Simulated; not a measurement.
# Li3Bi: consecutive steps of a trajectory

The calculation used an electronic-structure code, DFT PBE, scalar-relativistic, plane waves, PAW. The runs took a 420 eV cutoff, a shifted (0.5, 0.5, 0.5 steps) 2×2×2 mesh and Fermi–Dirac smearing (0.16 eV). The mesh is coarse. Spin–orbit coupling is left out, which can shift energies with elements as heavy as these. No spin polarisation.

16 atoms, starting at 1.06 times the perfect crystal's volume (space group Fm-3m, the cell as given, not relaxed at this level); constant energy, velocities drawn at 1800 K, fixed cell; 86 steps of 3 fs. The run is short and not equilibrated. The time step is on the long side.

Positions in Å, velocities in 0.01 Å/fs, forces in eV/Å; dE is the potential energy from the first frame shown.

```xyz
16
Lattice="6.8222 0.0000 0.0000 0.0000 -6.8222 0.0000 0.0000 0.0000 -6.8222" Properties=species:S:1:pos:R:3:v100:R:3:forces:R:3 pbc="T T T" time_fs=87.00 dE_eV=0.0000 T_K=760
Li    5.0211   -5.5106   -5.3978   -0.3909    0.9943    1.0666   -0.4434    0.3172    0.5165
Li    1.5583   -1.6732   -5.4281   -0.5908    0.7740   -1.1479    0.1448   -0.0382    0.1866
Li    1.7756   -4.9166   -1.6296   -1.0816    0.3506    0.9047   -0.2171   -0.0947   -0.0496
Li    5.3831   -1.2872   -1.9893   -0.4072    0.2762   -0.0159   -0.1365   -0.6585    0.1936
Li    3.3290   -0.2155   -0.3073    2.0635    0.6943    2.0223   -0.2469   -0.2522    0.3110
Li    0.2489   -4.0889    0.6165   -0.3744    0.5151   -0.2372    0.0056    0.3978   -0.3156
Li    0.0435    0.2039   -3.8189   -0.8466   -0.5215    1.8810    0.3370    0.1294    0.1673
Li    3.7308   -3.4365   -3.0169   -0.8593   -2.5823   -0.3342   -0.0146    0.3392    0.0233
Li    1.3125   -1.8861   -1.4287    0.8973    0.3228    0.5576    0.3526   -0.1452   -0.2307
Li    4.7205   -5.5110   -1.6569   -0.8485   -0.2799   -0.2397    0.5899    0.6838   -0.0685
Li    5.0270   -1.7158   -4.7411   -0.0308    0.5549    0.6099    0.0643   -0.0926   -0.6990
Li    2.2921   -4.9292   -4.5834   -0.1073    0.2134    0.5420   -0.4346    0.2615   -0.5726
Bi    0.2715   -3.2688   -3.6063    0.1699    0.0588   -0.2385   -0.7270   -0.3354    0.6957
Bi    3.0348   -0.1976   -3.3731   -0.2959   -0.2394    0.1144    0.7966   -0.3630    0.5172
Bi    3.4930   -3.4695    0.2674    0.1153   -0.0123    0.0842   -0.0464    0.1622   -0.7884
Bi    0.0120    0.1421   -0.1344    0.0962    0.1494   -0.1464   -0.0241   -0.3114    0.1132
16
Lattice="6.8222 0.0000 0.0000 0.0000 -6.8222 0.0000 0.0000 0.0000 -6.8222" Properties=species:S:1:pos:R:3:v100:R:3:forces:R:3 pbc="T T T" time_fs=90.00 dE_eV=0.0442 T_K=738
Li    5.0066   -5.4788   -5.3625   -0.5450    1.1146    1.2757   -0.2960    0.2595    0.4859
Li    1.5415   -1.6503   -5.4614   -0.5284    0.7486   -1.0509    0.1543   -0.0835    0.2785
Li    1.7418   -4.9066   -1.6027   -1.1595    0.3063    0.8754   -0.1564   -0.1177   -0.0905
Li    5.3700   -1.2831   -1.9885   -0.4645   -0.0122    0.0702   -0.1381   -0.7244    0.2192
Li    3.3893   -0.1963   -0.2447    1.9536    0.5858    2.1467   -0.2801   -0.2681    0.2858
Li    0.2377   -4.0710    0.6074   -0.3762    0.6740   -0.3655   -0.0140    0.3642   -0.3001
Li    0.0203    0.1891   -3.7614   -0.6980   -0.4610    1.9409    0.3755    0.1609    0.1196
Li    3.7049   -3.5119   -3.0268   -0.8518   -2.4163   -0.3239    0.0506    0.4569    0.0258
Li    1.3416   -1.8773   -1.4134    1.0387    0.2606    0.4490    0.3255   -0.1528   -0.2897
Li    4.6987   -5.5151   -1.6645   -0.5935    0.0025   -0.2605    0.6328    0.6705   -0.0313
Li    5.0265   -1.6998   -4.7272   -0.0068    0.5047    0.3195    0.0507   -0.1481   -0.6935
Li    2.2861   -4.9212   -4.5707   -0.3004    0.3078    0.2928   -0.4914    0.1913   -0.6225
Bi    0.2765   -3.2671   -3.6133    0.1599    0.0546   -0.2286   -0.7237   -0.2675    0.7325
Bi    3.0261   -0.2049   -3.3696   -0.2851   -0.2440    0.1214    0.7658   -0.2985    0.5005
Bi    3.4964   -3.4699    0.2698    0.1145   -0.0099    0.0734   -0.0725    0.1869   -0.7732
Bi    0.0149    0.1466   -0.1388    0.0948    0.1456   -0.1445   -0.1831   -0.2293    0.1529
16
Lattice="6.8222 0.0000 0.0000 0.0000 -6.8222 0.0000 0.0000 0.0000 -6.8222" Properties=species:S:1:pos:R:3:v100:R:3:forces:R:3 pbc="T T T" time_fs=93.00 dE_eV=0.0703 T_K=725
Li    4.9884   -5.4437   -5.3212   -0.6361    1.2099    1.4718   -0.1409    0.1975    0.4546
Li    1.5266   -1.6283   -5.4912   -0.4613    0.7052   -0.9162    0.1678   -0.1247    0.3673
Li    1.7060   -4.8982   -1.5770   -1.2096    0.2543    0.8282   -0.0838   -0.1317   -0.1361
Li    5.3552   -1.2880   -1.9850   -0.5223   -0.3224    0.1676   -0.1391   -0.7632    0.2479
Li    3.4462   -0.1804   -0.1785    1.8338    0.4739    2.2583   -0.2942   -0.2682    0.2492
Li    0.2264   -4.0485    0.5946   -0.3887    0.8179   -0.4866   -0.0460    0.3254   -0.2806
Li    0.0017    0.1762   -3.7024   -0.5355   -0.3889    1.9819    0.4036    0.1847    0.0771
Li    3.6797   -3.5815   -3.0363   -0.8206   -2.2035   -0.3121    0.0991    0.5638    0.0307
Li    1.3748   -1.8704   -1.4017    1.1682    0.1975    0.3183    0.2953   -0.1496   -0.3371
Li    4.6849   -5.5108   -1.6725   -0.3249    0.2720   -0.2641    0.6554    0.6214    0.0145
Li    5.0266   -1.6856   -4.7219    0.0131    0.4339    0.0346    0.0447   -0.1914   -0.6726
Li    2.2741   -4.9107   -4.5658   -0.5143    0.3668    0.0265   -0.5343    0.0913   -0.6545
Bi    0.2811   -3.2655   -3.6200    0.1498    0.0513   -0.2183   -0.7340   -0.2074    0.7637
Bi    3.0177   -0.2123   -3.3658   -0.2747   -0.2475    0.1281    0.7390   -0.2089    0.4610
Bi    3.4998   -3.4701    0.2718    0.1133   -0.0071    0.0627   -0.0987    0.2200   -0.7710
Bi    0.0177    0.1509   -0.1431    0.0912    0.1430   -0.1422   -0.3338   -0.1592    0.1858
16
Lattice="6.8222 0.0000 0.0000 0.0000 -6.8222 0.0000 0.0000 0.0000 -6.8222" Properties=species:S:1:pos:R:3:v100:R:3:forces:R:3 pbc="T T T" time_fs=96.00 dE_eV=0.0743 T_K=723
Li    4.9684   -5.4062   -5.2742   -0.6634    1.2793    1.6548    0.0100    0.1351    0.4227
Li    1.5138   -1.6079   -5.5164   -0.3878    0.6460   -0.7465    0.1843   -0.1591    0.4464
Li    1.6692   -4.8914   -1.5530   -1.2273    0.1984    0.7611   -0.0012   -0.1362   -0.1860
Li    5.3387   -1.3024   -1.9785   -0.5803   -0.6429    0.2766   -0.1392   -0.7739    0.2748
Li    3.4994   -0.1679   -0.1092    1.7112    0.3652    2.3519   -0.2938   -0.2530    0.1995
Li    0.2144   -4.0219    0.5782   -0.4166    0.9452   -0.5988   -0.0878    0.2850   -0.2574
Li   -0.0119    0.1657   -3.6425   -0.3639   -0.3091    2.0066    0.4193    0.1978    0.0413
Li    3.6557   -3.6441   -3.0455   -0.7737   -1.9492   -0.2982    0.1257    0.6555    0.0360
Li    1.4117   -1.8654   -1.3943    1.2844    0.1380    0.1710    0.2620   -0.1362   -0.3695
Li    4.6792   -5.4988   -1.6803   -0.0506    0.5143   -0.2468    0.6596    0.5404    0.0682
Li    5.0273   -1.6737   -4.7251    0.0322    0.3480   -0.2380    0.0468   -0.2204   -0.6346
Li    2.2553   -4.8992   -4.5691   -0.7420    0.3799   -0.2495   -0.5576   -0.0283   -0.6691
Bi    0.2854   -3.2640   -3.6264    0.1394    0.0488   -0.2075   -0.7579   -0.1551    0.7916
Bi    3.0096   -0.2197   -3.3619   -0.2646   -0.2496    0.1341    0.7210   -0.1008    0.4033
Bi    3.5032   -3.4703    0.2735    0.1118   -0.0038    0.0520   -0.1229    0.2575   -0.7790
Bi    0.0203    0.1551   -0.1473    0.0857    0.1411   -0.1394   -0.4685   -0.1083    0.2118
16
Lattice="6.8222 0.0000 0.0000 0.0000 -6.8222 0.0000 0.0000 0.0000 -6.8222" Properties=species:S:1:pos:R:3:v100:R:3:forces:R:3 pbc="T T T" time_fs=99.00 dE_eV=0.0544 T_K=733
Li    4.9486   -5.3669   -5.2219   -0.6306    1.3230    1.8238    0.1476    0.0748    0.3876
Li    1.5033   -1.5896   -5.5360   -0.3073    0.5744   -0.5472    0.2019   -0.1845    0.5094
Li    1.6324   -4.8863   -1.5314   -1.2090    0.1426    0.6725    0.0890   -0.1316   -0.2387
Li    5.3204   -1.3266   -1.9685   -0.6379   -0.9621    0.3955   -0.1369   -0.7569    0.2953
Li    3.5489   -0.1585   -0.0374    1.5905    0.2657    2.4221   -0.2848   -0.2242    0.1375
Li    0.2014   -3.9918    0.5586   -0.4633    1.0559   -0.7007   -0.1364    0.2460   -0.2311
Li   -0.0202    0.1577   -3.5821   -0.1887   -0.2266    2.0177    0.4210    0.1978    0.0123
Li    3.6333   -3.6985   -3.0542   -0.7211   -1.6607   -0.2826    0.1267    0.7279    0.0390
Li    1.4519   -1.8621   -1.3915    1.3861    0.0856    0.0139    0.2255   -0.1147   -0.3837
Li    4.6818   -5.4800   -1.6873    0.2222    0.7179   -0.2063    0.6485    0.4362    0.1263
Li    5.0286   -1.6647   -4.7362    0.0539    0.2531   -0.4908    0.0571   -0.2351   -0.5777
Li    2.2295   -4.8880   -4.5808   -0.9743    0.3414   -0.5282   -0.5565   -0.1564   -0.6672
Bi    0.2895   -3.2626   -3.6325    0.1287    0.0469   -0.1964   -0.7938   -0.1102    0.8184
Bi    3.0018   -0.2273   -3.3578   -0.2546   -0.2502    0.1392    0.7156    0.0183    0.3328
Bi    3.5065   -3.4704    0.2749    0.1100    0.0000    0.0411   -0.1427    0.2943   -0.7935
Bi    0.0228    0.1594   -0.1515    0.0784    0.1398   -0.1363   -0.5818   -0.0816    0.2334
16
Lattice="6.8222 0.0000 0.0000 0.0000 -6.8222 0.0000 0.0000 0.0000 -6.8222" Properties=species:S:1:pos:R:3:v100:R:3:forces:R:3 pbc="T T T" time_fs=102.00 dE_eV=0.0113 T_K=755
Li    4.9306   -5.3268   -5.1648   -0.5444    1.3424    1.9766    0.2654    0.0183    0.3453
Li    1.4954   -1.5735   -5.5492   -0.2197    0.4945   -0.3261    0.2181   -0.1985    0.5509
Li    1.5967   -4.8828   -1.5127   -1.1523    0.0904    0.5619    0.1831   -0.1186   -0.2915
Li    5.3004   -1.3602   -1.9547   -0.6937   -1.2689    0.5209   -0.1305   -0.7140    0.3062
Li    3.5948   -0.1519    0.0361    1.4742    0.1805    2.4646   -0.2733   -0.1844    0.0660
Li    0.1866   -3.9586    0.5362   -0.5311    1.1510   -0.7912   -0.1884    0.2104   -0.2030
Li   -0.0232    0.1521   -3.5214   -0.0157   -0.1471    2.0181    0.4082    0.1836   -0.0108
Li    3.6124   -3.7437   -3.0625   -0.6737   -1.3468   -0.2666    0.1008    0.7776    0.0375
Li    1.4949   -1.8603   -1.3935    1.4717    0.0434   -0.1449    0.1851   -0.0880   -0.3777
Li    4.6925   -5.4557   -1.6927    0.4877    0.8759   -0.1417    0.6246    0.3212    0.1831
Li    5.0305   -1.6586   -4.7545    0.0814    0.1545   -0.7158    0.0751   -0.2376   -0.5014
Li    2.1968   -4.8787   -4.6008   -1.2004    0.2497   -0.8030   -0.5277   -0.2832   -0.6503
Bi    0.2932   -3.2612   -3.6382    0.1174    0.0457   -0.1848   -0.8388   -0.0721    0.8458
Bi    2.9943   -0.2348   -3.3535   -0.2446   -0.2491    0.1433    0.7254    0.1412    0.2548
Bi    3.5098   -3.4703    0.2760    0.1079    0.0043    0.0300   -0.1559    0.3250   -0.8099
Bi    0.0250    0.1635   -0.1555    0.0697    0.1387   -0.1329   -0.6712   -0.0809    0.2549
16
Lattice="6.8222 0.0000 0.0000 0.0000 -6.8222 0.0000 0.0000 0.0000 -6.8222" Properties=species:S:1:pos:R:3:v100:R:3:forces:R:3 pbc="T T T" time_fs=105.00 dE_eV=-0.0516 T_K=787
Li    4.9159   -5.2864   -5.1033   -0.4141    1.3392    2.1094    0.3594   -0.0335    0.2914
Li    1.4901   -1.5599   -5.5555   -0.1261    0.4114   -0.0929    0.2309   -0.1999    0.5673
Li    1.5632   -4.8809   -1.4977   -1.0564    0.0450    0.4301    0.2768   -0.0990   -0.3405
Li    5.2788   -1.4027   -1.9372   -0.7456   -1.5529    0.6486   -0.1184   -0.6478    0.3060
Li    3.6373   -0.1477    0.1105    1.3620    0.1138    2.4759   -0.2643   -0.1354   -0.0116
Li    0.1695   -3.9227    0.5112   -0.6205    1.2323   -0.8700   -0.2401    0.1794   -0.1749
Li   -0.0211    0.1489   -3.4610    0.1490   -0.0764    2.0095    0.3819    0.1555   -0.0301
Li    3.5928   -3.7793   -3.0702   -0.6423   -1.0171   -0.2523    0.0497    0.8032    0.0314
Li    1.5402   -1.8595   -1.4002    1.5395    0.0126   -0.2967    0.1402   -0.0595   -0.3504
Li    4.7111   -5.4274   -1.6958    0.7406    0.9862   -0.0552    0.5883    0.2080    0.2321
Li    5.0335   -1.6554   -4.7792    0.1180    0.0567   -0.9051    0.1002   -0.2313   -0.4063
Li    2.1575   -4.8730   -4.6290   -1.4088    0.1071   -1.0681   -0.4716   -0.4009   -0.6209
Bi    0.2965   -3.2598   -3.6436    0.1054    0.0449   -0.1729   -0.8885   -0.0405    0.8751
Bi    2.9871   -0.2422   -3.3492   -0.2344   -0.2463    0.1462    0.7518    0.2621    0.1736
Bi    3.5130   -3.4701    0.2767    0.1057    0.0090    0.0187   -0.1607    0.3451   -0.8233
Bi    0.0270    0.1677   -0.1594    0.0600    0.1374   -0.1292   -0.7353   -0.1054    0.2811
```

What is the next frame?

```xyz
16
Lattice="6.8222 0.0000 0.0000 0.0000 -6.8222 0.0000 0.0000 0.0000 -6.8222" Properties=species:S:1:pos:R:3:v100:R:3:forces:R:3 pbc="T T T" time_fs=108.00 dE_eV=-0.1288 T_K=827
Li    4.9057   -5.2464   -5.0382   -0.2500    1.3155    2.2165    0.4278   -0.0804    0.2224
Li    1.4878   -1.5488   -5.5548   -0.0282    0.3304    0.1416    0.2384   -0.1885    0.5573
Li    1.5333   -4.8801   -1.4869   -0.9224    0.0087    0.2797    0.3653   -0.0751   -0.3809
Li    5.2556   -1.4533   -1.9158   -0.7911   -1.8052    0.7739   -0.1000   -0.5620    0.2950
Li    3.6765   -0.1451    0.1847    1.2524    0.0691    2.4543   -0.2613   -0.0786   -0.0922
Li    0.1494   -3.8846    0.4840   -0.7305    1.3018   -0.9375   -0.2876    0.1534   -0.1484
Li   -0.0143    0.1476   -3.4009    0.3004   -0.0199    1.9932    0.3440    0.1154   -0.0483
Li    3.5739   -3.8048   -3.0776   -0.6363   -0.6818   -0.2412   -0.0212    0.8048    0.0219
Li    1.5873   -1.8595   -1.4113    1.5876   -0.0067   -0.4329    0.0900   -0.0331   -0.3023
Li    4.7370   -5.3965   -1.6960    0.9756    1.0521    0.0491    0.5388    0.1080    0.2677
Li    5.0376   -1.6552   -4.8088    0.1662   -0.0375   -1.0515    0.1312   -0.2205   -0.2954
Li    2.1123   -4.8723   -4.6649   -1.5892   -0.0816   -1.3190   -0.3932   -0.5039   -0.5823
Bi    0.2995   -3.2585   -3.6486    0.0928    0.0445   -0.1606   -0.9366   -0.0163    0.9062
Bi    2.9802   -0.2495   -3.3448   -0.2237   -0.2419    0.1481    0.7947    0.3771    0.0925
Bi    3.5162   -3.4698    0.2771    0.1035    0.0138    0.0072   -0.1564    0.3512   -0.8290
Bi    0.0286    0.1718   -0.1633    0.0495    0.1356   -0.1251   -0.7741   -0.1515    0.3158
```

Wall times with 16 atoms in the input: PBE single point, 1.2 s; PBE dynamics run, 1.7 min. They ran on 4 threads (processor not recorded). Launch command: `dft run input.yaml --threads 4 --pin off --max-ram 5120MiB --backend cpu --events-out ev --progress --plain --runs-dir out`. The times give a sense of scale, and aren't a controlled comparison. The program was a development build.
